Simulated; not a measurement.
# Point defect: Cu interstitial in AlN

Method: DFT PBE, scalar-relativistic, plane waves, PAW. Run with 420 eV cutoff, 2×2×2 k-mesh, shifted by half a step, Gaussian smearing of 0.01 eV, collinear spin.

Host crystal, relaxed:

```
Al N
1.0
     3.13021    0.00000    0.00000
    -1.56510    2.71084    0.00000
     0.00000    0.00000    5.01804
Al N
2 2
Direct
  0.66667 0.33333 0.49923
  0.33333 0.66667 0.99923
  0.66667 0.33333 0.88077
  0.33333 0.66667 0.38077
```

Supercell of 36 atoms, rows in host cell vectors: 1 -1 1; 1 2 1; -2 -1 1. Atoms relax at the host's cell from a start displaced at random by 0.06 Å near the defect, so other minima may exist. The cell is small, so energies carry finite-size errors of tenths of an eV. The host's Kohn–Sham gap is 4.03 eV. Atoms are taken from and returned to the elements' standard states. Charged cells are corrected for image charges with the computed static dielectric tensor (mean 8.8) and aligned with the host's potential at far atoms (alignment terms reach 0.59 eV). No band-filling term is added, and the Fermi level counts from the host's valence band top.

Starting moments were lost in some runs.

Defect: Cu interstitial at (0.000, 0.000, 0.208) of the host cell.

Question: What is the formation energy of the neutral defect?

Answer: 7.18 eV.

Question: Does the neutral defect carry a moment, and how do its surroundings relax?

Answer: It changes the cell's moment by 1.00 μB. The nearest neighbours before are 3 N at 2.00 Å, 3 Al at 2.09 Å, 3 Al at 2.32 Å; after relaxation the atoms near the site are 3 N at 1.95 Å, 3 Al at 2.27 Å, 3 Al at 2.32 Å; the largest move is 0.36 Å.

Question: Charges +1, 0 were computed. Which is stable where in the gap?

Answer: Among the charges computed the stable one is +1 at the valence band top and stays so across the gap. Other sites of the defect weren't tried. Levels between neighbouring charges: (+1/0) 4.08 eV.

Cost: 6 of the runs behind this took 1.9 s to 2.4 min of wall time each (median 4.7 s), on 1 to 4 threads of AMD EPYC 7R43 (Zen 3) or Intel Xeon Platinum 8488C (Sapphire Rapids), where recorded. Among them: PBE single point (36 atoms), 2.7 s on 4 threads; PBE relaxation (2 runs, 37 atoms), 80 s to 2.4 min each on 4 threads. Launch command of the longest: `dft run input.yaml --threads 4 --pin off --max-ram 10240MiB --backend cpu --events-out ev --progress --plain --runs-dir out`. Each time covers all that its run computed. Some machines were shared with other jobs. The program was a development build.
